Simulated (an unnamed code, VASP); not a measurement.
Two plane-wave programs on MgTe2

```xyz
12
Lattice="7.0874 0.0000 0.0000 0.0000 7.0874 0.0000 0.0000 0.0000 7.0874" Properties=species:S:1:pos:R:3 pbc="T T T"
Mg    0.0000    0.0000    0.0000
Mg    3.5437    0.0000    3.5437
Mg    3.5437    3.5437    0.0000
Mg    0.0000    3.5437    3.5437
Te    2.7444    2.7444    2.7444
Te    0.7993    4.3430    6.2882
Te    6.2882    0.7993    4.3430
Te    4.3430    6.2882    0.7993
Te    4.3430    4.3430    4.3430
Te    6.2882    2.7444    0.7993
Te    0.7993    6.2882    2.7444
Te    2.7444    0.7993    6.2882
```

The cell comes from a database or a generator and needn't be the stable form of this composition.

Alike in both runs: task relaxation of cell and atoms; functional PBE; k mesh 4 × 4 × 4; occupations gaussian, width 0.02 eV; no spin polarisation.

|  | VASP | unnamed code |
| --- | --- | --- |
| version | VASP 6.6.1 | unnamed code |
| potentials or method | VASP PAW PBE potentials, release 64 (Mg, Te) | scalar-relativistic, plane waves, PAW |
| plane-wave cutoff (eV) | 600 | 420 |
| valence electrons in the cell | 56 | 168 |

```tsv
	VASP	unnamed code	unnamed code less VASP
gap on the k mesh at the Fermi level, each at its own relaxed structure (eV)	1.13	1.13	-0.002
relaxed volume (Å³/atom)	29.91	29.88	-0.029
relaxed cell length with the largest relative difference (Å)	7.107	7.104	-0.0023
```

The two sets of potentials don't hold the same shells in valence.

Caveats: spin-orbit coupling is left out, which moves the levels of the heavy elements. A k mesh can miss the band edges.

How long it took:

|  | VASP | unnamed code |
| --- | --- | --- |
| wall time | not given | 97 s |
| run on | 1 core | 1 thread |
| processor | Intel Xeon 6975P-C (Granite Rapids) | Arm Neoverse V1 |
| launch command | `mpirun -np 1 vasp_std > vasp.out` | `dft run input.yaml --threads 1 --pin off --max-ram 2560MiB --backend cpu --events-out ev --progress --plain --runs-dir out` |

Each run was timed once on a host shared with other jobs, which can slow it. The unnamed code's time covers its whole relaxation, of 4 steps. The unnamed code was a development build. These times show the scale of the cost.
